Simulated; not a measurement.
**Bi2S2O: properties at the relaxed cell**

The task here is to estimate one member of a computed series from the others.

Method: DFT PBE, scalar-relativistic, plane waves, PAW.

1 further run of the same task is left out (set aside as unsound or not needed).

### The system as given

It takes space group P4/nmm (No. 129, tetragonal). Conventional cell: a = 3.981 Å, b = 3.981 Å, c = 14.222 Å, α = 90.00°, β = 90.00°, γ = 90.00°. Bi (site symmetry 4mm) is surrounded by 5 S at 2.53 to 2.85 Å. Bi (site symmetry 4mm) is surrounded by 4 O at 2.36 Å. S (site symmetry 4mm) is surrounded by 4 Bi at 2.85 Å. S (site symmetry 4mm) has 1 Bi at 2.53 Å as nearest neighbours. O (site symmetry -4m2) has 4 Bi at 2.36 Å as nearest neighbours.

Coordinates:

```
CELL_PARAMETERS angstrom
3.98131 0.00000 0.00000
0.00000 3.98131 0.00000
0.00000 0.00000 14.22192
ATOMIC_POSITIONS crystal
Bi 0.00000 0.50000 0.86551
Bi 0.50000 0.00000 0.13449
Bi 0.50000 0.00000 0.58936
Bi 0.00000 0.50000 0.41064
S 0.50000 0.00000 0.89527
S 0.00000 0.50000 0.10473
S 0.00000 0.50000 0.68749
S 0.50000 0.00000 0.31251
O 0.00000 0.00000 0.50000
O 0.50000 0.50000 0.50000
```

It goes back to an entry of the Materials Project, which need not be the stable form.

It is the result of an earlier relaxation at this level (volume 22.54 Å³/atom; gap on the mesh: 1.02 eV).

Set-up of the first run:

File input.yaml:

```yaml
crystal:
  lattice:
    - [3.9410899601, 0.0, 0.0]
    - [0.0, 3.9410899601, 0.0]
    - [0.0, 0.0, 14.0782587938]
  atoms:
    - { symbol: Bi, position: [0.0, 0.5, 0.8655091391] }
    - { symbol: Bi, position: [0.5, 0.0, 0.1344908609] }
    - { symbol: Bi, position: [0.5, 0.0, 0.5893570243] }
    - { symbol: Bi, position: [0.0, 0.5, 0.4106429757] }
    - { symbol: S, position: [0.5, 0.0, 0.8952744128] }
    - { symbol: S, position: [0.0, 0.5, 0.1047255872] }
    - { symbol: S, position: [0.0, 0.5, 0.687491174] }
    - { symbol: S, position: [0.5, 0.0, 0.312508826] }
    - { symbol: O, position: [0.0, 0.0, 0.5] }
    - { symbol: O, position: [0.5, 0.5, 0.5] }
basis:
  ecutwfc: 420
kpoints:
  mp_grid: { grid: [8, 8, 2] }
hamiltonian:
  xc: pbe
scf:
  occupations: { method: gaussian, width: 0.02 }
output:
  forces: true
  stress: true
  eigenvalues: true
  write_density: true
  write_potential: true
  elf: true
  volumetric_format: npy
relax:
  adjacent_minimum: "off"
  f_tol: 0.01
  max_steps: 30
  cell: { stress_tol: 0.1, fix: [volume] }
```

Command:

```bash
$ dft run input.yaml --threads 4 --pin off --max-ram 10240MiB --backend cpu --events-out ev --progress --plain --runs-dir out
```

Steps of the session up to this table: Volume × 0.97; Point at V/V0 = 1.03; Point at V/V0 = 0.94; Point at V/V0 = 1.06; The cell scaled to 0.91 of its volume; Volume × 1.10; The cell scaled to 0.88 of its volume.

One of the session's tables, all rows but one given; the rest of the session is left out.

It belongs to the step «Fit of the equation of state». 

| volume (Å³/atom) | energy above the lowest point (meV/atom) | pressure (GPa) | gap on the mesh (eV) |
| --- | --- | --- | --- |
| 19.838 | 73.9 | 9.69 | 0.92 |
| 20.514 | 39.4 | 6.73 | 0.98 |
| 21.190 | 16.6 | 4.14 | 0.98 |
| 21.867 | 4.0 | 1.90 | 1.00 |
| 22.543 | 0.0 | 0.03 | 1.02 |
| 23.219 | ? | ? | ? |
| 23.895 | 9.8 | -1.62 | 1.02 |
| 24.797 | 15.5 | -0.64 | 1.01 |

Estimate the missing values for volume (Å³/atom) = 23.219.

Worked estimate for «energy above the lowest point (meV/atom)». A straight line through the neighbours (22.543, 0.0) and (23.895, 9.8) gives 0.0 + (9.8 − 0.0) × (23.219 − 22.543) / (23.895 − 22.543) = 4.9; a parabola fitted to 4 rows on both sides gives 4.0.

**Answer.** energy above the lowest point (meV/atom): 3.0; pressure (GPa): -1.38; gap on the mesh (eV): 1.04. In «energy above the lowest point (meV/atom)» the line misses by +1.9 and the parabola by +1.0.

Caveats from the session: Layers here are held mostly by dispersion, which this level lacks, so their spacing and the stiffness across them are unreliable there.

Wall-clock times with 10 atoms in the input, where recorded: PBE cell relaxation, 21 s; PBE fixed-volume relaxation (7 runs), 20 to 41 s each. They ran on 4 threads of Intel Xeon 6975P-C (Granite Rapids). The times give a sense of scale, and aren't a controlled comparison. The hosts were shared, so the times are rough. The program was a development build.
